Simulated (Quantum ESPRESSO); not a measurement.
## CSO: zone-centre phonons and dielectric response under several settings

```xyz
3
Lattice="3.2940 1.9018 2.0235 -3.2940 1.9018 2.0235 0.0000 -3.8036 2.0235" Properties=species:S:1:pos:R:3 pbc="T T T"
S     0.0000    0.0000    3.2842
O     0.0000    0.0000    6.0189
C     0.0000    0.0000    4.8425
```

The cell comes from a database or a generator and needn't be the stable form of this composition.

All runs used Quantum ESPRESSO 7.5; potentials PseudoDojo 0.4.1 SR PBEsol standard; k mesh 4 × 4 × 4, shifted; no spin polarisation; cutoff 1143 eV; occupations smeared at first, fixed for the response.

```csv
level,geometry,volume (Å³/atom),pressure (GPa),lowest optical mode without the field (cm⁻¹),highest optical mode without the field (cm⁻¹),highest mode with the field (cm⁻¹),ε∞ (mean),ε0 (mean),Born charge of atom 1 (e),sum of the Born charges (e)
PBEsol,relaxed at 0 GPa,24.00,0.0,66,2035,2107,2.28,2.5,-0.29,0.00
PBEsol,relaxed at 3 GPa,16.66,3.0,144,2018,2112,3.19,3.5,-0.27,0.00
PBEsol,relaxed at 8 GPa,14.14,8.0,195,2012,2117,3.90,4.3,-0.23,0.00
PBEsol,relaxed at 15 GPa,?,15.0,?,?,?,?,?,?,?
```

Q: What stands in the row left open?

A: Volume 12.50 Å³/atom; lowest optical mode without the field 243 cm⁻¹; highest optical mode without the field 2006 cm⁻¹; highest mode with the field 2121 cm⁻¹; ε∞ 4.68; ε0 5.3; Born charge of atom 1 -0.17 e; sum of the Born charges 0.01 e.

Caveats: the volume moved by over 15 % at a fixed basis, so the end points are rough (some runs); the cell is more than 3 GPa from zero pressure, which shifts response properties (some runs).

For the row left open. Caveat: the volume moved by over 15 % at a fixed basis, so the end points are rough; the cell is more than 3 GPa from zero pressure, which shifts response properties.

Time and hardware: 4 timed runs behind this (PBEsol phonon) needed 4 to 7.1 min of wall time each, on 4 MPI ranks of Intel Xeon at 2.5 GHz (Skylake/Cascade Lake). The hosts were shared, so the times are rough.
